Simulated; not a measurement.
**K4I4O11: nudged elastic band, vacancy jump**

Computed with DFT PBE, scalar-relativistic, plane waves, PAW. The runs took a 420 eV cutoff, a Γ-centred 3×3×3 mesh and Gaussian smearing (0.05 eV). Spin–orbit coupling is left out, which matters for the heavy elements here. No spin polarisation.

5 inner image(s), climbing default, force tolerance 0.05 eV/Å, at most 60 iterations, fixed cell. The cell carries a charge of +2 e on a uniform background, with no finite-size correction, so the barrier is rough in so small a cell.

Time: 21 min on 4 threads of Intel(R) Xeon(R) Platinum 8488C (Sapphire Rapids) (shared host), peak memory 3 GiB.

Command:
```bash
dft run input.yaml --threads 4 --pin off --max-ram 9216MiB --backend cpu --events-out ev --progress --plain --runs-dir out
```

Input:
```yaml
crystal:
  lattice:
    - [-6.2974412406, -3.6358293954, 2.77248916]
    - [6.2974412406, -3.6358293954, 2.77248916]
    - [0.0, 7.271658791, 2.7724891599]
  atoms:
    - { symbol: K, position: [0.4979813142, 0.5038244254, 0.5037452275] }
    - { symbol: K, position: [0.9809239592, 1.0179047594, 0.4907551935] }
    - { symbol: K, position: [0.9809224191, 0.4908558475, 1.0179667769] }
    - { symbol: K, position: [0.5325560607, 0.9786964887, 0.9786235793] }
    - { symbol: I, position: [0.0231346302, -0.0128249776, -0.0126227393] }
    - { symbol: I, position: [0.4745315884, 0.4819073083, -0.0048893166] }
    - { symbol: I, position: [0.4746421829, -0.0049856392, 0.4817251183] }
    - { symbol: I, position: [0.0190562, 0.5669699002, 0.5669190822] }
    - { symbol: O, position: [0.5396826381, 0.8687382343, 0.2885104742] }
    - { symbol: O, position: [0.5397832587, 0.2888095694, 0.8689933648] }
    - { symbol: O, position: [0.1156669149, 0.8187523769, 0.8189087294] }
    - { symbol: O, position: [0.2892437593, 0.3406034502, 0.0623026944] }
    - { symbol: O, position: [0.8449007945, 0.8028204093, 0.0220928408] }
    - { symbol: O, position: [0.8438786594, 0.3798648064, 0.6006722548] }
    - { symbol: O, position: [0.312464674, 0.7774988296, 0.5003427447] }
    - { symbol: O, position: [0.2894856068, 0.0625114372, 0.3407014851] }
    - { symbol: O, position: [0.8437247868, 0.600645479, 0.3798652253] }
    - { symbol: O, position: [0.8451857716, 0.0220895905, 0.8029620551] }
    - { symbol: O, position: [0.3124952939, 0.5004068282, 0.7774253321] }
total_charge: 2
basis:
  ecutwfc: 420
kpoints:
  mp_grid: { grid: [3, 3, 3] }
hamiltonian:
  xc: pbe
scf:
  occupations: { method: gaussian, width: 0.05 }
output:
  forces: true
neb:
  images: 5
  f_tol: 0.05
  max_iterations: 60
  order_check: false
  final_atoms:
    - { symbol: K, position: [0.5180506127, 0.4904853599, 0.4805384721] }
    - { symbol: K, position: [0.9907817079, 1.0180674746, 0.4807093422] }
    - { symbol: K, position: [1.0042337985, 0.5041021098, 0.9980129212] }
    - { symbol: K, position: [0.4784562614, 0.9785084934, 1.0329411039] }
    - { symbol: I, position: [-0.0182119452, -0.0050260465, -0.0254047291] }
    - { symbol: I, position: [0.4950180556, 0.481804372, -0.0254170881] }
    - { symbol: I, position: [0.4871909094, -0.0128439527, 0.5233905103] }
    - { symbol: I, position: [0.0669458369, 0.5669680653, 0.5189677312] }
    - { symbol: O, position: [0.5214561836, 0.8022979274, 0.345204123] }
    - { symbol: O, position: [0.5628410276, 0.3410596059, 0.7895981211] }
    - { symbol: O, position: [0.0001417102, 0.7773742665, 0.8122499206] }
    - { symbol: O, position: [0.3687558239, 0.2884502351, 0.0395064832] }
    - { symbol: O, position: [0.7883929874, 0.8687926093, 0.0395190367] }
    - { symbol: O, position: [1.1010240339, 0.3803319084, 0.3436825804] }
    - { symbol: O, position: [0.318869224, 0.8192923833, 0.6162290432] }
    - { symbol: O, position: [0.3027110795, 0.021859968, 0.3452665243] }
    - { symbol: O, position: [0.8799811319, 0.6007827472, 0.3437511204] }
    - { symbol: O, position: [0.8410305006, 0.0626616715, 0.7894677623] }
    - { symbol: O, position: [0.2774201839, 0.5000309239, 0.8120475336] }
```

Output (its end):
```
...
SCF iter   2: F=—  HF=-42444.167606 eV  |F-HF|=—  |Δ(HF+E_count)|=   3.45e-3  Δρ=1.76e-3  dr2=5.04e-3  ethr=1.20e-5  ⟨swp⟩=2.0  Hψ=1563  notcnv=0
SCF iter   3: F=—  HF=-42444.167413 eV  |F-HF|=—  |Δ(HF+E_count)|=   1.93e-4  Δρ=8.35e-4  dr2=2.67e-3  ethr=3.00e-6  ⟨swp⟩=2.1  Hψ=2167  notcnv=0
SCF iter   4: F=—  HF=-42444.167010 eV  |F-HF|=—  |Δ(HF+E_count)|=   4.04e-4  Δρ=2.40e-4  dr2=2.20e-4  ethr=1.59e-6  ⟨swp⟩=2.0  Hψ=2008  notcnv=0
SCF iter   5: F=—  HF=-42444.167004 eV  |F-HF|=—  |Δ(HF+E_count)|=   5.18e-6  Δρ=9.43e-5  dr2=3.51e-5  ethr=1.31e-7  ⟨swp⟩=2.0  Hψ=2240  notcnv=0
SCF iter   6: F=—  HF=-42444.166882 eV  |F-HF|=—  |Δ(HF+E_count)|=   1.23e-4  Δρ=5.18e-5  dr2=9.50e-6  ethr=2.09e-8  ⟨swp⟩=2.1  Hψ=2282  notcnv=0
SCF iter   7: F=—  HF=-42444.166884 eV  |F-HF|=—  |Δ(HF+E_count)|=   2.34e-6  Δρ=2.55e-5  dr2=2.39e-6  ethr=5.65e-9  ⟨swp⟩=2.0  Hψ=1950  notcnv=0
SCF iter   8: F=—  HF=-42444.166884 eV  |F-HF|=—  |Δ(HF+E_count)|=   3.54e-7  Δρ=7.66e-6  dr2=2.26e-7  ethr=1.42e-9  ⟨swp⟩=2.0  Hψ=2011  notcnv=0
SCF iter   9: F=-42444.166884 eV  HF=-42444.166884 eV  |F-HF|=1.47e-8  |Δ(HF+E_count)|=   1.95e-7  Δρ=3.63e-6  dr2=5.20e-8  ethr=5.95e-11  ⟨swp⟩=4.0  Hψ=4746  notcnv=0
SCF 72 converged in 9 iterations: F = -42444.166884 eV  dr2 = 5.20e-8
NEB iter  14: max|band force component| = 2.806e-1 eV/Å  barrier→ = 0.1239 eV  barrier← = 0.1240 eV  CI = image 4  Δτ_max = 0.1001 Å  (51 SCF iters)
```

The run was cut off at its time limit.

Last band, not converged:

| image | s (Å) | ΔE (eV) |
| --- | --- | --- |
| 0 | 0.000 | 0.000 |
| 1 | 1.212 | 0.040 |
| 2 | 2.423 | 0.124 |
| 3 | 3.637 | 0.107 |
| 4 | 4.850 | 0.124 |
| 5 | 6.060 | 0.040 |
| 6 | 7.271 | 0.000 |

Highest image over the start 0.124 eV, over the end 0.124 eV. The order of the saddle wasn't checked, and a path that keeps a symmetry can read too high.

By iteration:

```csv
iteration,largest band force component (eV/Å),highest image (eV)
1,84.296,19.576
2,17.265,3.256
3,11.470,1.787
4,4.817,0.757
5,1.847,0.454
6,0.546,0.374
7,0.468,0.343
8,0.650,0.326
9,0.633,0.305
10,0.497,0.292
11,0.297,0.264
12,0.371,0.195
13,0.328,0.143
14,0.281,0.124
```

Images of the last band (Å, true forces in eV/Å):

```xyz
19
Lattice="-6.297 -3.636 2.772 6.297 -3.636 2.772 0.000 7.272 2.772" Properties=species:S:1:pos:R:3:forces:R:3 pbc="T T T" image=0 dE_eV=0.0000
K     0.037    0.021    4.174    0.003    0.003    0.001
K     0.233   -3.699    6.902    0.002    0.000    0.001
K    -3.086    2.051    6.903    0.000    0.002   -0.002
K     2.810    1.622    6.903   -0.002   -0.003    0.001
I    -0.226   -0.129   -0.006    0.012   -0.006   -0.007
I     0.046   -3.513    2.638   -0.011   -0.015    0.003
I    -3.020    1.795    2.638   -0.011    0.007    0.011
I     3.450    1.992    3.197    0.001    0.006   -0.003
O     2.072   -3.023    4.705    0.003    0.001   -0.003
O    -1.580    3.306    4.707    0.001    0.000   -0.002
O     4.428    2.557    4.861   -0.002   -0.001    0.001
O     0.323   -1.837    1.919    0.003    0.003    0.000
O    -0.265   -5.830    4.630   -0.003   -0.003    0.002
O    -2.922   -0.081    5.058    0.002   -0.005    0.001
O     2.929   -0.325    4.409    0.004   -0.001   -0.002
O    -1.429    1.198    1.920    0.001    0.001   -0.003
O    -1.531   -2.489    5.058   -0.003    0.004    0.004
O    -5.183    2.686    4.631   -0.003    0.003   -0.001
O     1.183    2.698    4.409    0.006    0.002   -0.003
19
Lattice="-6.297 -3.636 2.772 6.297 -3.636 2.772 0.000 7.272 2.772" Properties=species:S:1:pos:R:3:forces:R:3 pbc="T T T" image=1 dE_eV=0.0405
K    -0.004    0.040    4.182   -0.003   -0.004    0.005
K     0.354   -3.836    6.911    0.002    0.001    0.004
K    -3.246    1.819    6.866    0.002   -0.016   -0.009
K     3.016    1.754    7.042   -0.003   -0.013   -0.027
I    -0.188   -0.162   -0.008    0.015   -0.030    0.011
I    -0.034   -3.564    2.680   -0.048    0.008   -0.037
I    -3.046    1.833    2.640    0.030    0.020    0.036
I     3.472    1.870    3.175   -0.044    0.010    0.019
O     2.062   -2.868    4.523    0.002    0.002   -0.006
O    -1.657    3.076    4.874    0.003    0.006    0.001
O     4.386    2.964    4.610   -0.006   -0.022    0.045
O    -0.072   -1.838    2.004    0.013   -0.006    0.005
O     0.144   -5.845    4.729   -0.015   -0.002   -0.013
O    -3.071   -0.464    4.706    0.016    0.068   -0.009
O     2.913   -0.165    4.607    0.019   -0.001    0.004
O    -1.453    1.303    1.888    0.001    0.001   -0.004
O    -1.437   -2.644    5.205    0.015    0.001   -0.005
O    -5.229    2.451    4.729   -0.014    0.001   -0.017
O     1.122    2.867    4.292    0.016   -0.026   -0.003
19
Lattice="-6.297 -3.636 2.772 6.297 -3.636 2.772 0.000 7.272 2.772" Properties=species:S:1:pos:R:3:forces:R:3 pbc="T T T" image=2 dE_eV=0.1236
K    -0.090    0.107    4.154    0.024    0.014   -0.009
K     0.368   -3.914    7.040   -0.009   -0.012    0.006
K    -3.309    1.940    6.913    0.001   -0.011    0.021
K     3.052    1.715    7.381    0.000   -0.016   -0.041
I    -0.258   -0.170   -0.089   -0.066    0.032   -0.089
I    -0.032   -3.560    2.705   -0.079    0.101   -0.009
I    -3.139    1.811    2.608    0.034   -0.060    0.020
I     3.539    1.821    3.248   -0.171   -0.075   -0.163
O     2.005   -2.969    4.551    0.010    0.017   -0.010
O    -1.614    3.002    4.863    0.026    0.008    0.004
O     4.679    3.345    3.927    0.222    0.089    0.200
O    -0.174   -1.828    2.050    0.024   -0.065    0.031
O     0.317   -5.806    4.968   -0.038   -0.023    0.026
O    -3.289   -0.962    4.513    0.025    0.057    0.041
O     2.746   -0.238    4.520    0.035    0.024    0.018
O    -1.541    1.289    1.863   -0.027    0.005    0.007
O    -1.435   -2.824    5.335   -0.030    0.008   -0.002
O    -5.213    2.456    4.786   -0.032   -0.047    0.003
O     1.183    2.969    4.317    0.051   -0.049   -0.056
19
Lattice="-6.297 -3.636 2.772 6.297 -3.636 2.772 0.000 7.272 2.772" Properties=species:S:1:pos:R:3:forces:R:3 pbc="T T T" image=3 dE_eV=0.1072
K    -0.214    0.120    4.080   -0.041    0.040   -0.010
K     0.503   -3.925    7.148    0.009   -0.009    0.018
K    -3.359    1.947    6.851   -0.056    0.013   -0.001
K     3.150    1.814    7.524    0.026   -0.010    0.018
I    -0.183   -0.038   -0.267    0.045   -0.019    0.110
I    -0.068   -3.597    2.724   -0.135    0.094   -0.006
I    -3.208    1.994    2.510    0.062   -0.043    0.108
I     3.543    1.590    3.499    0.013   -0.015   -0.155
O     1.977   -2.985    4.810   -0.027    0.088   -0.018
O    -1.628    2.951    4.825    0.046    0.006    0.027
O     4.733    3.439    3.946    0.086    0.010   -0.092
O    -0.220   -1.882    2.057    0.017   -0.049    0.024
O     0.424   -5.673    4.810   -0.089   -0.025   -0.016
O    -3.528   -1.605    4.705   -0.042    0.025    0.154
O     2.535   -0.361    3.956    0.032   -0.072   -0.106
O    -1.625    1.368    1.868   -0.025    0.051   -0.049
O    -1.319   -2.877    5.596    0.029   -0.016    0.088
O    -5.144    2.543    4.637   -0.056   -0.007   -0.045
O     1.191    2.951    4.375    0.107   -0.063   -0.050
19
Lattice="-6.297 -3.636 2.772 6.297 -3.636 2.772 0.000 7.272 2.772" Properties=species:S:1:pos:R:3:forces:R:3 pbc="T T T" image=4 dE_eV=0.1239
K    -0.185    0.080    4.143    0.005    0.002    0.016
K     0.426   -3.815    7.040    0.001    0.005    0.005
K    -3.285    1.844    6.924    0.001   -0.026   -0.002
K     3.190    1.951    7.381    0.016    0.011   -0.035
I     0.011   -0.006   -0.167    0.055    0.016    0.034
I    -0.080   -3.646    2.704   -0.145    0.038    0.003
I    -3.133    2.126    2.687   -0.033    0.043   -0.099
I     3.340    1.477    3.247   -0.014    0.189   -0.166
O     2.038   -2.826    4.967   -0.005    0.041    0.025
O    -1.652    2.885    4.820    0.068    0.010    0.036
O     4.730    3.196    4.512    0.004   -0.040    0.022
O    -0.258   -1.920    2.096    0.010   -0.030   -0.002
O     0.427   -5.706    4.552   -0.008   -0.022   -0.012
O    -3.964   -2.130    4.515   -0.041   -0.049    0.028
O     2.590   -0.267    3.932    0.023   -0.255    0.208
O    -1.585    1.473    2.018    0.021    0.047   -0.002
O    -1.424   -2.807    5.335   -0.017    0.025   -0.004
O    -5.033    2.508    4.635   -0.017    0.017    0.004
O     1.169    2.948    4.313    0.076   -0.023   -0.060
19
Lattice="-6.297 -3.636 2.772 6.297 -3.636 2.772 0.000 7.272 2.772" Properties=species:S:1:pos:R:3:forces:R:3 pbc="T T T" image=5 dE_eV=0.0398
K    -0.050    0.084    4.094    0.014    0.006   -0.010
K     0.350   -3.842    6.911   -0.001   -0.003    0.003
K    -3.184    1.801    6.954    0.002    0.005    0.005
K     3.139    1.966    7.040    0.009    0.010   -0.027
I     0.039   -0.097   -0.133    0.002   -0.032    0.036
I    -0.079   -3.641    2.679   -0.034    0.039   -0.035
I    -3.103    2.062    2.765    0.036    0.004    0.009
I     3.264    1.511    3.175   -0.028    0.032    0.017
O     1.984   -2.654    4.728   -0.006    0.015   -0.012
O    -1.592    2.800    4.775    0.013   -0.008    0.006
O     4.750    3.014    4.604    0.008   -0.017    0.003
O    -0.345   -1.920    2.102   -0.004   -0.007    0.000
O     0.368   -5.806    4.523   -0.001   -0.004   -0.005
O    -4.286   -2.565    4.709   -0.051   -0.048   -0.009
O     2.775    0.176    4.614    0.015    0.014    0.047
O    -1.590    1.485    1.956   -0.008    0.012   -0.016
O    -1.580   -2.892    5.205    0.006   -0.012   -0.005
O    -5.003    2.424    4.661   -0.001   -0.001   -0.004
O     1.229    3.051    4.292    0.030   -0.002   -0.004
19
Lattice="-6.297 -3.636 2.772 6.297 -3.636 2.772 0.000 7.272 2.772" Properties=species:S:1:pos:R:3:forces:R:3 pbc="T T T" image=6 dE_eV=0.0000
K    -0.174   -0.173    4.128    0.001    0.003    0.001
K     0.172   -3.808    6.902    0.000    0.003    0.001
K    -3.150    1.773    6.949    0.000    0.000   -0.002
K     3.149    2.214    6.903    0.000    0.000    0.000
I     0.083   -0.100   -0.135    0.001    0.003    0.002
I    -0.083   -3.736    2.638    0.000    0.003    0.002
I    -3.149    2.081    2.766    0.001   -0.008   -0.005
I     3.149    1.469    3.196   -0.001   -0.004    0.008
O     1.769   -2.303    4.627    0.000   -0.001    0.002
O    -1.397    2.455    4.695   -0.001    0.002   -0.002
O     4.895    3.079    4.408   -0.005   -0.002   -0.002
O    -0.506   -2.102    1.932   -0.001   -0.003   -0.001
O     0.506   -5.738    4.704    0.001   -0.003    0.001
O    -4.539   -2.887    5.060    0.001    0.001    0.000
O     3.151    0.343    4.864    0.000    0.009   -0.004
O    -1.769    1.331    1.857   -0.001    0.000    0.002
O    -1.758   -2.884    5.058    0.000    0.000    0.000
O    -4.902    2.455    4.694    0.000    0.001   -0.001
O     1.402    3.078    4.407    0.006   -0.001   -0.002
```